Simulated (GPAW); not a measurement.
Crystal: GaN.

```
Ga N
1.0
     3.18000    0.00000    0.00000
    -1.59000    2.75396    0.00000
     0.00000    0.00000    5.16600
Ga N
2 2
Direct
  0.66667 0.33333 0.50000
  0.33333 0.66667 0.00000
  0.66667 0.33333 0.87500
  0.33333 0.66667 0.37500
```

| Item | Value |
| --- | --- |
| Program | GPAW 26.7.0 |
| Task | relaxation of cell and atoms |
| Functional | rSCAN |
| Potentials or basis | GPAW PAW data sets (gpaw-data 1.2.1) |
| Cutoff | 800 eV |
| Basis | pw |
| k mesh | 7 × 7 × 4 |
| Occupations | fermi-dirac, width 0.05 eV |
| Spin | no spin polarisation |

At the start: pressure 7.2 GPa; volume 11.31 Å³/atom.

How do energy, volume and symmetry change on relaxing?

Over 6 steps the energy falls by 9.5 meV/atom and the volume is 11.67 Å³/atom (+3.2 %); space group P6_3mc (No. 186, to 0.05 Å).

Step by step:
| step | energy change (eV) | largest force (eV/Å) | pressure (GPa) | volume (Å³) |
| --- | --- | --- | --- | --- |
| 1 | 0.0000 | 0.1844 | 7.16 | 45.24 |
| 2 | -0.0125 | 0.0890 | 5.83 | 45.49 |
| 3 | -0.0355 | 0.1064 | 1.16 | 46.42 |
| 4 | -0.0372 | 0.0806 | 0.38 | 46.58 |
| 5 | -0.0380 | 0.0243 | -0.07 | 46.68 |
| 6 | -0.0380 | 0.0045 | -0.04 | 46.67 |

Final structure:
```xyz
4
Lattice="3.2121 0.0000 0.0000 -1.6061 2.7818 0.0000 0.0000 0.0000 5.2231" Properties=species:S:1:pos:R:3 pbc="T T T"
Ga    1.6061    0.9273    2.6058
Ga    0.0000    1.8545   -0.0057
N     1.6061    0.9273    4.5752
N     0.0000    1.8545    1.9636
```

Caveat: the data sets keep Ga 3d, Li 1s and Be 1s frozen, and some such compounds lay over 1.5 % in volume off other programs; the real-space grid changes only in steps as the cell moves; the PAW data sets were made with another functional, which shifts forces and pressure a little.

Timing: the rSCAN cell relaxation behind this (4 atoms in its input) needed 5.7 min of wall time on one thread of Intel Xeon 6975P-C (Granite Rapids). The host was shared with other jobs.
